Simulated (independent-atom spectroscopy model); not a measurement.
## X-ray fluorescence of NaIn

Material: NaIn, density 4.645 g/cm³ (from a cell in the Crystallography Open Database). Calculated with the Sherman equation for a thick sample under monochromatic light: primary fluorescence only, ideal detector. Only a fixed set of main lines is modelled (Kα, Kβ; from Sc Lℓ, Lη, Lα, Lβ1-4,6,15, Lγ1-3; from Gd Mα and Mβ, which are rough), and Siegbahn partners within 80 eV are merged at their weighted mean. Lines under 1 keV or 0.3 % are left out.

Input settings:

```yaml
task: "xrf"
elements: ["Na", "In"]
counts: [1, 1]
density: 4.645   # g/cm^3
photon_energy: 22.163   # keV
incidence_angle: 30   # deg
take_off_angle: 60   # deg
```

Conditions: 22.163 keV photons, incidence 30°, take-off 60° from the surface.

```csv
energy (keV),assignment,relative intensity,depth (μm)
2.905,In Lℓ,2.8,2.9
3.112,In Lη,1.0,3.5
3.286,"In Lα1,2",100.0,3.9
3.487,In Lβ1,45.4,4.6
3.559,"In Lβ3,4",29.5,4.8
3.608,In Lβ6,0.93,4.9
3.714,"In Lβ2,15",14.8,5.3
3.922,In Lγ1,2.5,2.2
4.160,"In Lγ2,3",2.2,1.9
```

The depth is the 1/e sampling depth of each line in this geometry.

No peak is listed for Na: its lines are not excited, lie outside the range or fall under the cut.
